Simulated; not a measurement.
## LiAlB14: field gradients at two levels of theory

Cell: a computed structure from the Materials Project (it need not be an observed phase).

Space group Imma (No. 74); a = 5.8406, b = 10.3135, c = 8.1175 Å.

```csv
site,Wyckoff,site symmetry,x,y,z
Li,4e,mm2,0.5000,0.7500,0.1498
Al,4c,.2/m.,0.2500,0.2500,0.2500
B5,16j,1,0.1588,0.9376,0.1644
B6,8h,m..,0.5000,0.6499,0.8803
B7,16j,1,0.7511,0.5799,0.9564
B23,8h,m..,0.0000,0.5855,0.8302
B27,8h,m..,0.0000,0.6665,0.0320
```

One atom of each set is listed; the run and its k-mesh use a cell of 32 atoms with edges of 7.18, 7.18, 7.18 Å.

First run. Level of theory: DFT, PBE, plane waves and PAW, scalar-relativistic, 420 eV cutoff, Γ-centred 7×7×7 k-points, Fermi–Dirac smearing 0.05 eV.

```csv
site,V_zz (10²¹ V/m²),η
Li,0.096,0.26
Al,4.72,0.85
B5,-1.07,0.30
B6,0.84,0.94
B7,-0.79,0.52
B23,-0.42,0.98
B27,-1.28,0.14
```

Second run. The same atoms and settings, except that the functional is r2SCAN and the cutoff is 500 eV.

(1) What does the second run give?

## Answers

(1) 

```
site   V_zz     η  change of V_zz
  Li  0.087  0.23           -0.01
  Al   4.83  0.87           +0.11
  B5  -1.09  0.29           -0.02
  B6   0.86  0.98           +0.02
  B7  -0.80  0.53           -0.01
 B23  -0.42  0.99            0.00
 B27  -1.31  0.14           -0.03
```

The largest change of V_zz is on Al, from 4.72 to 4.83. In per cent, |V_zz| changes by +2 on Al, +2 on B (all sites that start above 0.5).

For the first run: With these PAW files V_zz is typically within 2 to 3 % of all-electron values, but misses above 10 % occur on Li.
For the second run: With these PAW files V_zz is typically within 2 to 3 % of all-electron values, but misses above 10 % occur on Al, Li.

Time and hardware: of two timed runs behind this (inputs of 32 atoms), the shorter needed 2.5 min of wall time and the longer 4 min, on one thread of Arm Neoverse V1. Launch command: `dft run input.yaml --threads 1 --pin off --max-ram 2560MiB --backend cpu --events-out ev --progress --plain --runs-dir out`. The hosts were shared, so the times are rough. The program was a development build.
